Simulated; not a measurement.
AlOCl (started from an entry of an open crystallographic database) at its r2SCAN+rVV10 geometry, run at 3 levels of theory. Calculated for a static, non-magnetic cell.

The r2SCAN input:
```yaml
crystal:
  lattice:
    - [3.1425601781, 0.0, 0.0]
    - [0.0, 3.6107844972, 0.0]
    - [0.0, 0.0, 7.784058742]
  atoms:
    - { symbol: Al, position: [0.0, 0.5, 0.1056053411] }
    - { symbol: Al, position: [0.5, 0.0, 0.8943946589] }
    - { symbol: Cl, position: [0.5, 0.5, 0.3204271734] }
    - { symbol: Cl, position: [0.0, 0.0, 0.6795728266] }
    - { symbol: O, position: [0.5, 0.5, 0.9504062124] }
    - { symbol: O, position: [0.0, 0.0, 0.0495937876] }
kpoints:
  mp_grid: { grid: [8, 8, 4] }
  band_path:
    path:
      - [0.0, 0.0, 0.0]
      - [0.5, 0.0, 0.0]
      - [0.5, 0.5, 0.0]
      - [0.0, 0.5, 0.0]
      - [0.0, 0.0, 0.5]
      - [0.5, 0.0, 0.5]
      - [0.5, 0.5, 0.5]
      - [0.0, 0.5, 0.5]
      - [0.421875, 0.0, -0.5]
    npoints: 1
hamiltonian:
  xc: r2scan
scf:
  occupations: { method: fixed }
  n_extra_bands: 5
output:
  forces: true
  stress: true
  eigenvalues: true
```

Main results, then, where recorded, the levels near the gap in eV from the Fermi energy (columns number the bands from 0), one row a point of the path (Γ, X, S, Y, Z, U, R, T, Z–U (0.84)):
```
Crystal: 6 atoms, lattice volume = 88.327 Å³
Symmetry: 8 space group operations
Space group: Pmmn (ITA 59)
```
```
Basis set: ecut = 500 eV, 2259 PW (Γ)
k-points: 75 of 256
SCF 1 converged in 7 iterations: F = -4395.597543 eV  dr2 = 5.30e-8
Free energy (F): -4395.597543 eV
Fermi energy:    3.557062 eV
--- Forces (eV/Å), atoms counted from 1 ---
  atom   1  Al      0.00000      0.00000      0.00417
  atom   2  Al      0.00000      0.00000    -0.00417
  atom   3  Cl      0.00000      0.00000    -0.03209
  atom   4  Cl      0.00000      0.00000      0.03209
  atom   5  O       0.00000      0.00000      0.00345
  atom   6  O       0.00000      0.00000    -0.00345
--- Stress (GPa, compression-positive) ---
        0.791172       0.000000       0.000000
        0.000000       0.954756       0.000000
        0.000000       0.000000       0.815682
  P = ⅓ Tr σ = 0.8539 GPa (8.539 kbar)
```
```tsv
band_11	band_12	band_13	band_14	band_15	band_16	band_17	band_18
-0.625	-0.406	-0.376	-0.291	-0.244	6.715	7.860	8.603
-2.066	-1.188	-1.188	-0.021	-0.021	7.780	7.780	10.978
-1.784	-1.056	-1.056	-0.811	-0.811	8.073	8.073	8.236
-1.722	-1.132	-1.132	-0.275	-0.275	8.568	8.568	9.539
-0.964	-0.558	-0.371	-0.328	-0.222	7.580	7.834	8.714
-2.364	-0.900	-0.900	-0.022	-0.022	7.773	7.773	11.156
-1.653	-1.130	-1.130	-0.884	-0.884	7.874	7.874	8.583
-2.349	-0.617	-0.617	-0.276	-0.276	8.714	8.714	9.191
-2.015	-0.991	-0.854	-0.125	0.013	7.641	8.159	10.875
```

With r2SCAN the valence top lies at Z–U (0.84 of the way from Z) and the conduction bottom at Γ, 6.70 eV higher; the smallest vertical gap, at Γ, is 6.96 eV.

Question: In the first input these blocks are replaced (the band path and keys that only write files left aside):
```yaml
crystal:
  host: atoms
kpoints:
  mp_grid: { grid: [6, 4, 2] }
hamiltonian:
  xc:
    exchange: pbe
    correlation: pbe
    exx: { coeff: inverse_dielectric }
```
What comes out?

Answer:
```
ε∞ on k-mesh 4×4×2 of a primitive cell: xx 3.3482, yy 2.8607, zz 3.0106; 3/Tr ε∞, of that cell with its empty space = 0.32539402571702214
Basis set: ecut = 420 eV, 1717 PW (Γ)
k-points: 24 of 48
SCF 1 stopped early in 2 iterations: F = -4377.877793 eV  dr2 = 3.01e-4
Exchange kernel: α = 0.3254, full range, Wigner–Seitz truncation, v(0) = 8922.2512 eV·Å³, q-mesh 6×4×2
SCF 2 stopped early in 6 iterations: F = -4382.036298 eV  dr2 = 3.89e-6
hybrid outer 1: dexx = +2.462e-2 eV, tail = 4.14e-5 eV
SCF 3 converged in 5 iterations: F = -4382.036435 eV  dr2 = 4.23e-9
hybrid outer 2: dexx = +1.009e-6 eV, tail = 2.33e-8 eV, Δε = 2.86e-3 eV, ΔF = 2.13e-3 eV/Å
SCF 4 converged in 3 iterations: F = -4382.036436 eV  dr2 = 2.60e-10
hybrid outer 3: dexx = +7.292e-10 eV, tail = 5.47e-10 eV, Δε = 7.36e-5 eV, ΔF = 1.39e-4 eV/Å
Free energy (F): -4382.036436 eV
Fermi energy:    2.040751 eV
--- Forces (eV/Å), atoms counted from 1 ---
  atom   1  Al      0.00000      0.00000    -0.07610
  atom   2  Al      0.00000      0.00000      0.07610
  atom   3  Cl      0.00000      0.00000    -0.20341
  atom   4  Cl      0.00000      0.00000      0.20341
  atom   5  O       0.00000      0.00000      0.07977
  atom   6  O       0.00000      0.00000    -0.07977
--- Stress (GPa, compression-positive) ---
       -0.754110       0.000000       0.000000
        0.000000      -0.452432       0.000000
        0.000000       0.000000      -0.334260
  P = ⅓ Tr σ = -0.5136 GPa (-5.136 kbar)
```
```tsv
band_11	band_12	band_13	band_14	band_15	band_16	band_17	band_18
-0.654	-0.391	-0.301	-0.238	-0.128	8.905	10.098	10.866
-2.265	-1.239	-1.239	0.000	0.000	10.138	10.138	13.352
-1.988	-1.079	-1.079	-0.921	-0.921	10.381	10.381	10.648
-1.774	-1.285	-1.285	-0.129	-0.129	10.818	10.818	11.920
-1.139	-0.597	-0.331	-0.279	-0.072	9.871	10.053	10.911
-2.582	-0.941	-0.941	-0.002	-0.002	10.149	10.149	13.419
-1.848	-1.150	-1.150	-0.996	-0.996	10.235	10.235	10.927
-2.476	-0.689	-0.689	-0.130	-0.130	11.008	11.008	11.516
-2.231	-1.028	-0.901	-0.112	0.037	10.007	10.555	13.152
```
The DDH-PBE0 gap is indirect, 8.87 eV (Z–U (0.84 of the way from Z) to Γ), below the direct gap of 9.03 eV at Γ. The mean pressure at these positions is -0.5 GPa, compression counted positive. (The program warns that its thresholds are loose for a hybrid's stress.)

PBE0. Against the first input these blocks differ (the band path and keys that only write files left aside):
```yaml
kpoints:
  mp_grid: { grid: [6, 4, 2] }
hamiltonian:
  xc: pbe0
```

```
Basis set: ecut = 420 eV, 1717 PW (Γ)
k-points: 24 of 48
SCF 1 stopped early in 2 iterations: F = -4377.877281 eV  dr2 = 2.81e-4
Exchange kernel: α = 0.2500, full range, Wigner–Seitz truncation, v(0) = 8922.2512 eV·Å³, q-mesh 6×4×2
SCF 2 stopped early in 6 iterations: F = -4381.042332 eV  dr2 = 9.95e-7
hybrid outer 1: dexx = +1.153e-2 eV, tail = 1.34e-5 eV
SCF 3 converged in 4 iterations: F = -4381.042389 eV  dr2 = 4.46e-9
hybrid outer 2: dexx = +2.194e-7 eV, tail = 1.31e-8 eV, Δε = 1.48e-3 eV, ΔF = 3.10e-4 eV/Å
Free energy (F): -4381.042389 eV
Fermi energy:    2.477564 eV
--- Forces (eV/Å), atoms counted from 1 ---
  atom   1  Al      0.00000      0.00000    -0.02355
  atom   2  Al      0.00000      0.00000      0.02355
  atom   3  Cl      0.00000      0.00000    -0.12893
  atom   4  Cl      0.00000      0.00000      0.12893
  atom   5  O       0.00000      0.00000      0.03795
  atom   6  O       0.00000      0.00000    -0.03795
--- Stress (GPa, compression-positive) ---
        0.308056       0.000000       0.000000
        0.000000       0.803604       0.000000
        0.000000       0.000000       0.641936
  P = ⅓ Tr σ = 0.5845 GPa (5.845 kbar)
```
```tsv
band_11	band_12	band_13	band_14	band_15	band_16	band_17	band_18
-0.639	-0.380	-0.291	-0.260	-0.148	8.200	9.387	10.190
-2.197	-1.212	-1.212	0.000	0.000	9.415	9.415	12.623
-1.921	-1.059	-1.059	-0.881	-0.881	9.709	9.709	9.914
-1.748	-1.233	-1.233	-0.155	-0.155	10.104	10.104	11.179
-1.070	-0.579	-0.323	-0.293	-0.097	9.137	9.339	10.225
-2.510	-0.915	-0.915	-0.002	-0.002	9.424	9.424	12.695
-1.781	-1.132	-1.132	-0.956	-0.956	9.518	9.518	10.251
-2.428	-0.660	-0.660	-0.155	-0.155	10.282	10.282	10.798
-2.158	-1.005	-0.874	-0.110	0.036	9.280	9.825	12.423
```

The PBE0 gap is indirect, 8.16 eV (Z–U (0.84 of the way from Z) to Γ), below the direct gap of 8.35 eV at Γ. The mean pressure at these positions is +0.6 GPa, compression counted positive. (The program warns that its thresholds are loose for a hybrid's stress.)

The hybrids run on coarser meshes, which limits their stresses and small splittings of levels.

Totals of different functionals can't be compared.

The meshes of the hybrids are coarse, so their gaps aren't converged to the digits shown.

Cost: 7 timed runs behind this (inputs of 6 atoms) took 4.5 s to 2.2 min of wall time each (median 34 s), on 2 threads of AMD EPYC 7R13 (Zen 3), plus one NVIDIA H100 GPU for 2 of the runs. Among them: PBE band structure, 4.5 s on 2 threads; r2SCAN single point, 7.4 s on 2 threads; PBE0 single point, 34 s on one NVIDIA H100 GPU, with 2 threads; r2SCAN+rVV10 relaxation, 38 s on 2 threads. The times give a sense of scale, and aren't a controlled comparison. The machines were shared, and the program was a development build.
